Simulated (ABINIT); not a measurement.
# MgSe (F-43m) in ABINIT: convergence with k mesh

Aim: find how far k mesh must go before the results for MgSe settle, at PBEsol. This setting moves, with any that are tied to it; all else stays.

All numbers are computed with ABINIT 10.8.3 (patched build); they aren't measurements. Logs are shortened: lines on timing, memory, paths and dates and some standing lists are left out, and cuts for length are marked. The log counts tension as positive stress, the text compression.

## Step 1: The crystal as given

The structure is cubic, space group F-43m (No. 216). The conventional cell has a = 5.938 Å, b = 5.938 Å, c = 5.938 Å, α = 90.00°, β = 90.00°, γ = 90.00°. Se (site symmetry -43m) has 4 Mg at 2.57 Å as nearest neighbours. Mg (site symmetry -43m) has 4 Se at 2.57 Å as nearest neighbours.

The cell comes from a database or a generator and needn't be the stable form of this composition.

## Step 2: With k mesh 2 × 2 × 2

run.abi reads:

```
# Pseudopotentials
pp_dirpath "./"
pseudos "Se.GGA_PBE-JTH.xml, Mg.GGA_PBE-JTH.xml"

# Structure
acell 4.1986978108 4.1986978108 4.1986978108 Angstrom
rprim
     0.0000000000     0.7071067812     0.7071067812
     0.7071067812     0.0000000000     0.7071067812
     0.7071067812     0.7071067812     0.0000000000
ntypat 2
znucl 34 12
natom 2
typat 1 2
xred
     0.7500000000     0.7500000000     0.7500000000
     0.0000000000     0.0000000000     0.0000000000

# Plane-wave basis
ecut 19.0
pawecutdg 38.0
pawxcdev 0

# k points
kptopt 1
ngkpt 2 2 2
nshiftk 1
shiftk 0.0 0.0 0.0

# Exchange and correlation
ixc -116133

# Bands and occupations
nband 12
occopt 6
tsmear 0.00367493

# SCF cycle
nstep 100
tolvrs 1.0e-9

# Output
iomode 3
prtwf 0
prtden 0
prteig 0
prtebands 0
enunit 1
```

Potentials or basis: JTH PAW PBE v2.0.

The run is started by

```console
$ abinit run.abi > log 2>&1
```

It took 7.1 s on 1 thread of Arm Neoverse V2, shared host; peak memory 0.09 GiB.

It converged, with:

- Free energy: -1988.5389 eV
- Pressure: 3.2 GPa
- Band gap on the k mesh: 2.41 eV, direct
- Valence electrons inside the program's atomic spheres: Se 4.11; Mg 8.20

## Step 3: With k mesh 4 × 4 × 4

Changes to run.abi since step 2:

```diff
@@ -25,3 +25,3 @@
 kptopt 1
-ngkpt 2 2 2
+ngkpt 4 4 4
 nshiftk 1
```

Potentials or basis: JTH PAW PBE v2.0.

The run is started by

```console
$ abinit run.abi > log 2>&1
```

Run time: 11 s. Hardware: 1 thread of Arm Neoverse V2, shared host; peak memory 0.1 GiB.

The run converged. Its results:

| Property | Result |
| --- | --- |
| Free energy | -1989.3977 eV |
| Pressure | 0.0 GPa |
| Band gap on the k mesh | 2.52 eV, direct |
| Valence electrons inside the program's atomic spheres | Se 4.04; Mg 8.21 |

## Step 4: With k mesh 5 × 5 × 5

Changes to run.abi since step 3:

```diff
@@ -25,3 +25,3 @@
 kptopt 1
-ngkpt 4 4 4
+ngkpt 5 5 5
 nshiftk 1
```

The run is started by

```console
$ abinit run.abi > log 2>&1
```

Run time: 12 s. Hardware: 1 thread of Arm Neoverse V2, shared host; peak memory 0.1 GiB.

Results (log left out):

| Item | Value |
| --- | --- |
| Free energy | -1989.4160 eV |
| Pressure | -0.1 GPa |
| Band gap on the k mesh | 2.52 eV, direct |
| Valence electrons inside the program's atomic spheres | Se 4.04; Mg 8.21 |

## Step 5: With k mesh 6 × 6 × 6

Changes to run.abi since step 4:

```diff
@@ -25,3 +25,3 @@
 kptopt 1
-ngkpt 5 5 5
+ngkpt 6 6 6
 nshiftk 1
```

The run is started by

```console
$ abinit run.abi > log 2>&1
```

Wall time 13 s (1 thread of Arm Neoverse V2, shared host); peak memory 0.1 GiB.

It converged, with:

```yaml
Free_energy: -1989.4200 eV
Pressure: -0.1 GPa
Band_gap_on_the_k_mesh: 2.52 eV, direct
Valence_electrons_inside_the_program's_atomic_spheres: Se 4.04; Mg 8.21
```

## Step 6: With k mesh 7 × 7 × 7

Changes to run.abi since step 5:

```diff
@@ -25,3 +25,3 @@
 kptopt 1
-ngkpt 6 6 6
+ngkpt 7 7 7
 nshiftk 1
```

Potentials or basis: JTH PAW PBE v2.0.

The run is started by

```console
$ abinit run.abi > log 2>&1
```

It took 17 s on 1 thread of Arm Neoverse V2, shared host; peak memory 0.1 GiB.

Results (log left out):

```yaml
Free_energy: -1989.4209 eV
Pressure: -0.1 GPa
Band_gap_on_the_k_mesh: 2.53 eV, direct
Valence_electrons_inside_the_program's_atomic_spheres: Se 4.04; Mg 8.21
```

## Step 7: With k mesh 8 × 8 × 8

Changes to run.abi since step 6:

```diff
@@ -25,3 +25,3 @@
 kptopt 1
-ngkpt 7 7 7
+ngkpt 8 8 8
 nshiftk 1
```

The run is started by

```console
$ abinit run.abi > log 2>&1
```

Wall time 18 s (1 thread of Arm Neoverse V2, shared host); peak memory 0.1 GiB.

It converged, with:

| Property | Result |
| --- | --- |
| Free energy | -1989.4212 eV |
| Pressure | -0.1 GPa |
| Band gap on the k mesh | 2.53 eV, direct |
| Valence electrons inside the program's atomic spheres | Se 4.04; Mg 8.21 |

## Step 8: With k mesh 10 × 10 × 10

Changes to run.abi since step 7:

```diff
@@ -25,3 +25,3 @@
 kptopt 1
-ngkpt 8 8 8
+ngkpt 10 10 10
 nshiftk 1
```

The run is started by

```console
$ abinit run.abi > log 2>&1
```

Run time: 25 s. Hardware: 1 thread of Arm Neoverse V2, shared host; peak memory 0.11 GiB.

Results (log left out):

```
Free energy                                           : -1989.4212 eV
Pressure                                              : -0.1 GPa
Band gap on the k mesh                                : 2.53 eV, direct
Valence electrons inside the program's atomic spheres : Se 4.04; Mg 8.21
```

## Step 9: With k mesh 12 × 12 × 12

Changes to run.abi since step 8:

```diff
@@ -25,3 +25,3 @@
 kptopt 1
-ngkpt 10 10 10
+ngkpt 12 12 12
 nshiftk 1
```

Potentials or basis: JTH PAW PBE v2.0.

The run is started by

```console
$ abinit run.abi > log 2>&1
```

run.abo:

```text
.Version 10.8.3 of ABINIT
 Symmetries : space group F-4 3 m (#216); Bravais cF (face-center cubic)
================================================================================
 Values of the parameters that define the memory need of the present run
     intxc =       0    ionmov =       0      iscf =      17    lmnmax =       8
     lnmax =       4     mgfft =      32  mpssoang =       2    mqgrid =    3001
     natom =       2  nloc_mem =       2    nspden =       1   nspinor =       1
    nsppol =       1      nsym =      24    n1xccc =       1    ntypat =       2
    occopt =       6   xclevel =       2
       mpw =        1411          nfft =       32768          nkpt =          72
 PAW method is used; the additional fine FFT grid is defined by:
   mgfftf=        48    nfftf =    110592
================================================================================
================================================================================

--------------------------------------------------------------------------------
------------- Echo of variables that govern the present computation ------------
--------------------------------------------------------------------------------
 -outvars: echo values of preprocessed input variables --------
            acell      7.9343889479E+00  7.9343889479E+00  7.9343889479E+00 Bohr
              amu      7.89600000E+01  2.43050000E+01
             ecut      1.90000000E+01 Hartree
           enunit           1
                       outvar_i_n : Printing only first  50 k-points.
              ixc     -116133
                       outvar_i_n : Printing only first  50 k-points.
         kptrlatt       12    0    0      0   12    0      0    0   12
          kptrlen      9.52126674E+01
            natom           2
            nband          12
            ngfft          32      32      32
          ngfftdg          48      48      48
             nkpt          72
            nstep         100
             nsym          24
           ntypat           2
                       prtocc : prtvol=0, do not print more k-points.
           occopt           6
        pawecutdg      3.80000000E+01 Hartree
         pawxcdev           0
           prtden           0
        prtebands           0
           prteig           0
            prtwf           0
            rprim      0.0000000000E+00  7.0710678120E-01  7.0710678120E-01
                       7.0710678120E-01  0.0000000000E+00  7.0710678120E-01
                       7.0710678120E-01  7.0710678120E-01  0.0000000000E+00
          spgroup         216
           tolvrs      1.00000000E-09
           tsmear      3.67493000E-03 Hartree
            typat      1  2
           useylm           1
                       outvars : Printing only first  50 k-points.
           xangst      4.4533915413E+00  4.4533915413E+00  4.4533915413E+00
                       0.0000000000E+00  0.0000000000E+00  0.0000000000E+00
            xcart      8.4156903446E+00  8.4156903446E+00  8.4156903446E+00
                       0.0000000000E+00  0.0000000000E+00  0.0000000000E+00
             xred      7.5000000000E-01  7.5000000000E-01  7.5000000000E-01
                       0.0000000000E+00  0.0000000000E+00  0.0000000000E+00
            znucl       34.00000   12.00000
[... 118 lines left out ...]

 ----iterations are completed or convergence reached----

 Mean square residual over all n,k,spin=   55.165E-10; max=  44.596E-07
 reduced coordinates (array xred) for    2 atoms
       0.750000000000      0.750000000000      0.750000000000
       0.000000000000      0.000000000000      0.000000000000
 rms dE/dt=  0.0000E+00; max dE/dt=  0.0000E+00; dE/dt below (all hartree)
    1       0.000000000000      0.000000000000      0.000000000000
    2       0.000000000000      0.000000000000      0.000000000000

 cartesian coordinates (angstrom) at end:
    1      4.45339154133941     4.45339154133941     4.45339154133941
    2      0.00000000000000     0.00000000000000     0.00000000000000

 cartesian forces (hartree/bohr) at end:
    1     -0.00000000000000    -0.00000000000000    -0.00000000000000
    2     -0.00000000000000    -0.00000000000000    -0.00000000000000
 frms,max,avg= 0.0000000E+00 0.0000000E+00   0.000E+00  0.000E+00  0.000E+00 h/b

 cartesian forces (eV/Angstrom) at end:
    1     -0.00000000000000    -0.00000000000000    -0.00000000000000
    2     -0.00000000000000    -0.00000000000000    -0.00000000000000
 frms,max,avg= 0.0000000E+00 0.0000000E+00   0.000E+00  0.000E+00  0.000E+00 e/A
 length scales=  7.934388947861  7.934388947861  7.934388947861 bohr
              =  4.198697810800  4.198697810800  4.198697810800 angstroms
 Fermi (or HOMO) energy (eV) =   1.07783   Average Vxc (eV)=  -8.45911
 Eigenvalues (   eV  ) for nkpt=  72  k points:
 kpt#   1, nband= 12, wtk=  0.00058, kpt=  0.0000  0.0000  0.0000 (reduced coord)
 -73.88897  -40.83187  -40.83187  -40.83187  -11.59651    0.03926    0.03926    0.03926
   2.56454    7.11495    7.11495    7.11495
 prteigrs : prtvol=0 or 1, do not print more k-points.

--- !EnergyTerms
iteration_state     : {dtset: 1, }
comment             : Components of total free energy in Hartree
kinetic             :  6.92050773187593E+00
hartree             :  1.93896237350364E+01
xc                  : -7.45791074992595E+00
Ewald energy        : -3.20728393488663E+01
psp_core            :  1.93857740903909E+00
local_psp           : -5.60785547334258E+01
PAW spherical_terms : -5.74929840208565E+00
internal            : -7.31098943583522E+01
'-kT*entropy'       : -7.18406083455183E-18
total_energy        : -7.31098943583522E+01
total_energy_eV     : -1.98942157378799E+03
...

--- !EnergyTermsDC
iteration_state     : {dtset: 1, }
comment             : '"Double-counting" decomposition of free energy'
band_energy         : -1.55577914765212E+01
Ewald energy        : -3.20728393488663E+01
psp_core            :  1.93857740903909E+00
xc_dc               : -2.16833087116317E+01
PAW spherical_terms : -5.73452050917723E+00
internal            : -7.31098826371573E+01
'-kT*entropy'       : -7.18406083455183E-18
total_energy_dc     : -7.31098826371573E+01
total_energy_dc_eV  : -1.98942125483803E+03
...

--- !EnergyTermsWithPAWCore
iteration_state     : {dtset: 1, }
comment             : 'Components of total free energy, including PAW core contributions'
Total energy        : -2.62843711159427E+03
Total energy DC     : -2.62843709987307E+03
Total energy (eV)   : -7.15234174668622E+04
Total energy DC (eV): -7.15234171479123E+04
...

 Cartesian components of stress tensor (hartree/bohr^3)
  sigma(1 1)=  4.72195877E-06  sigma(3 2)=  0.00000000E+00
  sigma(2 2)=  4.72195877E-06  sigma(3 1)=  0.00000000E+00
  sigma(3 3)=  4.72195877E-06  sigma(2 1)=  0.00000000E+00

-Cartesian components of stress tensor (GPa)         [Pressure= -1.3892E-01 GPa]
- sigma(1 1)=  1.38924823E-01  sigma(3 2)=  0.00000000E+00
- sigma(2 2)=  1.38924823E-01  sigma(3 1)=  0.00000000E+00
- sigma(3 3)=  1.38924823E-01  sigma(2 1)=  0.00000000E+00

== END DATASET(S) ==============================================================
================================================================================

 -outvars: echo values of variables after computation  --------
            acell      7.9343889479E+00  7.9343889479E+00  7.9343889479E+00 Bohr
           etotal     -7.3109882637E+01
            fcart     -0.0000000000E+00 -0.0000000000E+00 -0.0000000000E+00
                      -0.0000000000E+00 -0.0000000000E+00 -0.0000000000E+00
            rprim      0.0000000000E+00  7.0710678120E-01  7.0710678120E-01
                       7.0710678120E-01  0.0000000000E+00  7.0710678120E-01
                       7.0710678120E-01  7.0710678120E-01  0.0000000000E+00
           strten      4.7219587680E-06  4.7219587680E-06  4.7219587680E-06
                       0.0000000000E+00  0.0000000000E+00  0.0000000000E+00
           xangst      4.4533915413E+00  4.4533915413E+00  4.4533915413E+00
                       0.0000000000E+00  0.0000000000E+00  0.0000000000E+00
             xred      7.5000000000E-01  7.5000000000E-01  7.5000000000E-01
                       0.0000000000E+00  0.0000000000E+00  0.0000000000E+00
 Calculation completed.
```

It took 37 s on 1 thread of Arm Neoverse V2, shared host; peak memory 0.12 GiB.

Results:

```
Free energy                                           : -1989.4213 eV
Pressure                                              : -0.1 GPa
Band gap on the k mesh                                : 2.53 eV, direct
Valence electrons inside the program's atomic spheres : Se 4.04; Mg 8.21
```

## Step 10: Result

```tsv
k mesh	energy less the tightest run (meV/atom)	pressure (GPa)	gap on the mesh (eV)	SCF cycles	CPU time (s)	peak memory (GiB)
2 × 2 × 2	441.18	3.20	2.413	11	7.1	0.09
4 × 4 × 4	11.79	-0.02	2.518	14	11	0.1
5 × 5 × 5	2.61	-0.11	2.523	14	12	0.1
6 × 6 × 6	0.61	-0.13	2.525	12	13	0.1
7 × 7 × 7	0.16	-0.14	2.525	14	17	0.1
8 × 8 × 8	0.03	-0.14	2.525	12	18	0.1
10 × 10 × 10	0.01	-0.14	2.525	12	25	0.11
12 × 12 × 12	0.00	-0.14	2.525	13	37	0.12
```

Against the tightest run, the energy stays within 1 meV/atom from 6 × 6 × 6 on; the pressure stays within 0.1 GPa from 5 × 5 × 5 on; the gap on the mesh stays within 0.01 eV from 4 × 4 × 4 on. Meshes of other sizes hit other points, so gaps and Fermi surfaces needn't settle smoothly. The tightest run that finished is the yardstick and may itself not be fully converged.

Caveats: the PAW data sets were made with another functional, which shifts forces and pressure a little.
